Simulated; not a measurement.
Input, command and steps of a relaxation.

```yaml
crystal:
  lattice:
    - [5.92909833, 0.0, 0.0]
    - [0.0, 3.56361707, 0.0]
    - [0.0, 0.0, 6.99178186]
  atoms:
    - { symbol: Ca, position: [0.24906968, 0.25, 0.88814077] }
    - { symbol: Ca, position: [0.75093032, 0.75, 0.11185923] }
    - { symbol: Ca, position: [0.74906968, 0.25, 0.61185923] }
    - { symbol: Ca, position: [0.25093032, 0.75, 0.38814077] }
    - { symbol: F, position: [0.47858423, 0.25, 0.16573719] }
    - { symbol: F, position: [0.52141577, 0.75, 0.83426281] }
    - { symbol: F, position: [0.97858423, 0.25, 0.33426281] }
    - { symbol: F, position: [0.02141577, 0.75, 0.66573719] }
    - { symbol: F, position: [0.64348926, 0.75, 0.42648095] }
    - { symbol: F, position: [0.35651074, 0.25, 0.57351905] }
    - { symbol: F, position: [0.14348926, 0.75, 0.07351905] }
    - { symbol: F, position: [0.85651074, 0.25, 0.92648095] }
basis:
  ecutwfc: 420
kpoints:
  mp_grid: { grid: [4, 6, 4] }
hamiltonian:
  xc: pbe
scf:
  occupations: { method: gaussian, width: 0.02 }
output:
  forces: true
  stress: true
  eigenvalues: true
relax:
  adjacent_minimum: "off"
  f_tol: 0.01
  max_steps: 40
```

```bash
dft run input.yaml --threads 2 --pin off --max-ram 5120MiB --backend cpu --events-out ev --progress --plain --runs-dir out
```

All numbers below come from an electronic-structure code, DFT PBE, scalar-relativistic, plane waves, PAW.

Of 4 frames 4 are shown, positions in Å and forces in eV/Å; the SCF threshold varies from step to step.

```xyz
12
Lattice="5.9291 0.0000 0.0000 0.0000 3.5636 0.0000 0.0000 0.0000 6.9918" Properties=species:S:1:pos:R:3:forces:R:3 pbc="T T T" step=1 free_energy_over_end_meV_per_atom=0.16
Ca    1.4768    0.8909    6.2097    0.0175    0.0000    0.0307
Ca    4.4523    2.6727    0.7821   -0.0175    0.0000   -0.0307
Ca    4.4413    0.8909    4.2780    0.0175    0.0000   -0.0307
Ca    1.4878    2.6727    2.7138   -0.0175    0.0000    0.0307
F     2.8376    0.8909    1.1588    0.0019    0.0000   -0.0375
F     3.0915    2.6727    5.8330   -0.0019    0.0000    0.0375
F     5.8021    0.8909    2.3371    0.0019    0.0000    0.0375
F     0.1270    2.6727    4.6547   -0.0019    0.0000   -0.0375
F     3.8153    2.6727    2.9819   -0.0024    0.0000   -0.0072
F     2.1138    0.8909    4.0099    0.0024    0.0000    0.0072
F     0.8508    2.6727    0.5140   -0.0024    0.0000    0.0072
F     5.0783    0.8909    6.4778    0.0024    0.0000   -0.0072
12
Lattice="5.9291 0.0000 0.0000 0.0000 3.5636 0.0000 0.0000 0.0000 6.9918" Properties=species:S:1:pos:R:3:forces:R:3 pbc="T T T" step=2 free_energy_over_end_meV_per_atom=0.08
Ca    1.4761    0.8909    6.2135    0.0284    0.0000    0.0205
Ca    4.4530    2.6727    0.7783   -0.0284    0.0000   -0.0205
Ca    4.4406    0.8909    4.2741    0.0284    0.0000   -0.0205
Ca    1.4885    2.6727    2.7176   -0.0284    0.0000    0.0205
F     2.8405    0.8909    1.1521    0.0037    0.0000   -0.0068
F     3.0886    2.6727    5.8397   -0.0037    0.0000    0.0068
F     5.8051    0.8909    2.3438    0.0037    0.0000    0.0068
F     0.1240    2.6727    4.6480   -0.0037    0.0000   -0.0068
F     3.8155    2.6727    2.9777   -0.0173    0.0000   -0.0002
F     2.1136    0.8909    4.0140    0.0173    0.0000    0.0002
F     0.8510    2.6727    0.5181   -0.0173    0.0000    0.0002
F     5.0781    0.8909    6.4736    0.0173    0.0000   -0.0002
12
Lattice="5.9291 0.0000 0.0000 0.0000 3.5636 0.0000 0.0000 0.0000 6.9918" Properties=species:S:1:pos:R:3:forces:R:3 pbc="T T T" step=3 free_energy_over_end_meV_per_atom=0.01
Ca    1.4796    0.8909    6.2190    0.0129    0.0000    0.0063
Ca    4.4495    2.6727    0.7728   -0.0129    0.0000   -0.0063
Ca    4.4442    0.8909    4.2687    0.0129    0.0000   -0.0063
Ca    1.4849    2.6727    2.7231   -0.0129    0.0000    0.0063
F     2.8428    0.8909    1.1484    0.0048    0.0000    0.0023
F     3.0863    2.6727    5.8434   -0.0048    0.0000   -0.0023
F     5.8073    0.8909    2.3475    0.0048    0.0000   -0.0023
F     0.1218    2.6727    4.6442   -0.0048    0.0000    0.0023
F     3.8126    2.6727    2.9737   -0.0080    0.0000    0.0035
F     2.1165    0.8909    4.0181    0.0080    0.0000   -0.0035
F     0.8480    2.6727    0.5222   -0.0080    0.0000   -0.0035
F     5.0811    0.8909    6.4696    0.0080    0.0000    0.0035
12
Lattice="5.9291 0.0000 0.0000 0.0000 3.5636 0.0000 0.0000 0.0000 6.9918" Properties=species:S:1:pos:R:3:forces:R:3 pbc="T T T" step=4 free_energy_over_end_meV_per_atom=0.00
Ca    1.4821    0.8909    6.2214    0.0000    0.0000   -0.0012
Ca    4.4470    2.6727    0.7703    0.0000    0.0000    0.0012
Ca    4.4466    0.8909    4.2662    0.0000    0.0000    0.0012
Ca    1.4825    2.6727    2.7256    0.0000    0.0000   -0.0012
F     2.8455    0.8909    1.1479   -0.0018    0.0000   -0.0004
F     3.0836    2.6727    5.8439    0.0018    0.0000    0.0004
F     5.8100    0.8909    2.3480   -0.0018    0.0000    0.0004
F     0.1191    2.6727    4.6438    0.0018    0.0000   -0.0004
F     3.8114    2.6727    2.9732   -0.0007    0.0000   -0.0026
F     2.1177    0.8909    4.0186    0.0007    0.0000    0.0026
F     0.8468    2.6727    0.5227   -0.0007    0.0000    0.0026
F     5.0823    0.8909    6.4691    0.0007    0.0000   -0.0026
```

Time: 33 s on 2 threads of Arm Neoverse V1, with other jobs on the host, peak memory 0.53 GiB.